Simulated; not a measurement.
The following input was run with an electronic-structure code.

```yaml
crystal:
  lattice:
    - [5.5928525276, 0.0, 0.0]
    - [0.0, 5.5928525276, 0.0]
    - [0.0, 0.0, 5.5928525276]
  atoms:
    - { symbol: Zn, position: [0.0, 0.5, 0.5] }
    - { symbol: Zn, position: [0.0, 0.5, 0.0] }
    - { symbol: Zn, position: [0.5, 0.0, 0.5] }
    - { symbol: Zn, position: [0.0, 0.0, 0.5] }
    - { symbol: Zn, position: [0.5, 0.0, 0.0] }
    - { symbol: Zn, position: [0.5, 0.5, 0.0] }
    - { symbol: P, position: [0.25, 0.25, 0.25] }
    - { symbol: P, position: [0.25, 0.75, 0.75] }
    - { symbol: P, position: [0.75, 0.75, 0.25] }
    - { symbol: P, position: [0.75, 0.25, 0.75] }
basis:
  ecutwfc: 420
kpoints:
  mp_grid: { grid: [6, 6, 6] }
hamiltonian:
  xc: pbe
scf:
  occupations: { method: gaussian, width: 0.1 }
output:
  forces: true
  stress: true
  eigenvalues: true
```

Command:
```bash
dft run input.yaml --threads 2 --pin off --max-ram 5120MiB --backend cpu --events-out ev --progress --plain --runs-dir out
```

Computed with DFT PBE, scalar-relativistic, plane waves, PAW.

From the run's log, abridged:

```
Pseudopotentials: kind: paw
Pseudopotential: Zn, paw, valence charge 12, recommended cutoff 420 eV (normal)
Pseudopotential: P, paw, valence charge 5, recommended cutoff 420 eV (normal)
Functional definition: PBE
Crystal: 10 atoms, lattice volume = 174.944 Å³
Basis set: ecut = 420 eV, 3407 PW (Γ), exchange–correlation on 80×80×80 points (8 copies of the dense FFT grid, shifted against one another)
Bands: 56, of which v1, the nominal top of the filled ones, is band 46 counted from 1 (45 counted from 0)
Symmetry: 48 space group operations
Space group: Pn-3m (ITA 224), of the structure as read, at distance tolerance 5.6e-5 Å
k-points: 20 of 216
Initial density: superposition of atomic densities (neutral atoms: chi_scale 0, normalization atom), corrected by the library's trained network
Initial wavefunctions: pseudopotential atomic-orbital guess
Functional: x = pbe(κ = 0.804, μ = 0.21951497), c = pbe(β = 0.06672455)
SCF iter   1: F=—  HF=-22936.923670 eV  |F-HF|=—  |Δ(HF+E_count)|=         —  Δρ=2.28e-3  dr2=1.55e-2  ethr=1.77e-3  ⟨swp⟩=11.1  Hψ=6024  notcnv=0
SCF iter   2: F=—  HF=-22936.925405 eV  |F-HF|=—  |Δ(HF+E_count)|=   1.74e-3  Δρ=1.22e-3  dr2=5.02e-3  ethr=1.68e-5  ⟨swp⟩=2.0  Hψ=2159  notcnv=0
SCF iter   3: F=—  HF=-22936.924840 eV  |F-HF|=—  |Δ(HF+E_count)|=   5.65e-4  Δρ=5.35e-4  dr2=1.43e-3  ethr=5.46e-6  ⟨swp⟩=2.1  Hψ=1973  notcnv=0
SCF iter   4: F=—  HF=-22936.924769 eV  |F-HF|=—  |Δ(HF+E_count)|=   7.15e-5  Δρ=4.95e-4  dr2=3.84e-4  ethr=1.55e-6  ⟨swp⟩=2.0  Hψ=1919  notcnv=0
automatic band count: iteration 4 solves 55 bands in place of 56: the levels show a gap, and the empty bands left out lie too high to hold charge; the band table lists the bands solved (type scf.n_extra_bands for more)
SCF iter   5: F=—  HF=-22936.924720 eV  |F-HF|=—  |Δ(HF+E_count)|=   4.91e-5  Δρ=1.95e-4  dr2=8.14e-5  ethr=4.17e-7  ⟨swp⟩=2.0  Hψ=1925  notcnv=0
SCF iter   6: F=—  HF=-22936.924784 eV  |F-HF|=—  |Δ(HF+E_count)|=   6.44e-5  Δρ=4.98e-5  dr2=4.61e-6  ethr=8.85e-8  ⟨swp⟩=2.0  Hψ=1914  notcnv=0
SCF iter   7: F=—  HF=-22936.924788 eV  |F-HF|=—  |Δ(HF+E_count)|=   3.99e-6  Δρ=2.07e-5  dr2=5.40e-7  ethr=5.01e-9  ⟨swp⟩=2.0  Hψ=1961  notcnv=0
SCF iter   8: F=-22936.924788 eV  HF=-22936.924788 eV  |F-HF|=1.64e-8  |Δ(HF+E_count)|=   3.23e-7  Δρ=3.04e-6  dr2=2.07e-8  ethr=1.09e-10  ⟨swp⟩=10.2  Hψ=4940  notcnv=0
SCF 1 converged in 8 iterations: F = -22936.924788 eV  dr2 = 2.07e-8
SCF converged after 8 iterations
Free energy (F): -22936.924788 eV
Harris-Foulkes:  -22936.924788 eV  (|F-HF|=1.64e-8)
Internal energy: -22936.919957 eV  (E = F + TS)
E sigma→0 (E₀):  -22936.922372 eV
Entropy (-TS):   -0.004832 eV (-0.483 meV/atom)
Fermi energy:    8.516313 eV
--- Per-component energies (eV) ---
  E_band       = 157.759548
  E_kinetic    = 1072.439555
  E_local      = -11471.339113  (includes V_loc(G=0)·N_el)
  E_nonlocal   = 3809.687994
  E_hartree    = 4850.479872
  E_xc         = -1073.596118
  E_vxc        = -560.739433  (∫ρ·V_xc dr)
  E_paw        = -13234.120027  (= ΣΔE_a)
  E_vpaw       = -2393.242046  (= ΣTr[D̂ρ^β])
  E_aug_tail   = -0.002102  (compensation charges beyond the density's cutoff)
  E_ewald      = -6890.470019
  E_smearing   = -0.004832  (= −TS)
--- Forces (eV/Å), atoms counted from 1 ---
  atom   1  Zn     0.00000000     0.00000000     0.00000000
  atom   2  Zn     0.00000000     0.00000000     0.00000000
  atom   3  Zn     0.00000000     0.00000000     0.00000000
  atom   4  Zn     0.00000000     0.00000000     0.00000000
  atom   5  Zn     0.00000000     0.00000000     0.00000000
  atom   6  Zn     0.00000000     0.00000000     0.00000000
  atom   7  P      0.00000000     0.00000000     0.00000000
  atom   8  P      0.00000000     0.00000000     0.00000000
  atom   9  P      0.00000000     0.00000000     0.00000000
  atom  10  P      0.00000000     0.00000000     0.00000000
--- Stress (GPa, compression-positive) ---
        5.030276       0.000000       0.000000
        0.000000       5.030276       0.000000
        0.000000       0.000000       5.030276
  P = ⅓ Tr σ = 5.0303 GPa (50.303 kbar)
--- Band table (eV; the first three rows and the last of 20) ---
  k-point 0: bands = ["-4.2509", "-2.3266", "-2.3266", "-2.3266", "-0.1248", "-0.1248", "0.3422", "0.3422", "0.3422", "0.4240", "0.4240", "0.4717", "0.8127", "0.8438", "0.8495", "0.8495", "0.8495", "1.0296", "1.0296", "1.0296", "1.1079", "1.1079", "1.1079", "1.1487", "1.1487", "1.1487", "1.2356", "1.2356", "1.2508", "1.2508", "1.3371", "1.3371", "1.3371", "1.4764", "2.4049", "2.4049", "4.6409", "4.6409", "4.6409", "4.8977", "6.1767", "6.1767", "6.1767", "7.8372", "7.8372", "8.7281", "8.7281", "8.7281", "9.2647", "9.5628", "9.5628", "9.5628", "12.0550", "12.0550", "12.0550"]
  k-point 1: bands = ["-4.1555", "-2.5125", "-2.3251", "-2.3251", "-0.0799", "-0.0360", "0.3083", "0.3706", "0.3706", "0.4188", "0.4719", "0.4861", "0.7897", "0.7897", "0.8269", "0.8518", "0.8552", "1.0149", "1.0149", "1.0232", "1.0466", "1.1095", "1.1095", "1.1321", "1.1321", "1.1453", "1.1947", "1.2214", "1.2214", "1.2539", "1.2838", "1.4257", "1.4257", "1.4292", "2.4464", "2.7424", "4.1777", "4.5955", "4.5955", "5.0281", "5.7329", "6.1155", "6.1155", "7.8254", "8.3450", "8.3491", "8.3491", "8.5793", "9.7377", "10.1196", "10.1196", "10.1335", "11.6396", "12.4637", "12.4637"]
  k-point 2: bands = ["-3.8791", "-2.9545", "-2.3224", "-2.3224", "0.0217", "0.1799", "0.2347", "0.3996", "0.4498", "0.4498", "0.5501", "0.5799", "0.6794", "0.6794", "0.8330", "0.8430", "0.8868", "0.9203", "0.9710", "0.9710", "1.0104", "1.1080", "1.1080", "1.1092", "1.1092", "1.1318", "1.1436", "1.1730", "1.1913", "1.1918", "1.2635", "1.3302", "1.5911", "1.5911", "2.5878", "3.4232", "3.4310", "4.4269", "4.4269", "4.9542", "5.4278", "6.2199", "6.2199", "6.9222", "7.6741", "7.6741", "8.9918", "10.0632", "10.1667", "11.0750", "11.1763", "11.3735", "11.3735", "13.3360", "13.3360"]
  k-point 19: bands = ["-2.9140", "-2.9140", "-2.9140", "-2.5078", "0.5054", "0.5054", "0.5054", "0.5934", "0.5934", "0.7750", "0.7750", "0.7750", "0.8292", "0.8292", "0.8292", "0.8449", "0.8449", "0.8449", "0.8650", "0.9004", "0.9004", "0.9688", "0.9688", "0.9688", "0.9885", "0.9885", "0.9885", "1.0077", "1.0077", "1.0077", "1.3226", "1.3226", "1.3226", "1.3752", "1.3752", "1.3752", "1.7189", "3.9499", "7.0482", "7.0482", "7.0482", "7.0651", "7.0651", "8.2607", "8.2607", "8.2607", "8.6370", "8.6370", "8.6370", "11.4164", "11.4164", "11.4164", "12.0007", "12.0007", "13.2440"]
```

The run converged.

Time: 6.2 s on 2 threads of Arm Neoverse V2, with other jobs on the host, peak memory 0.52 GiB.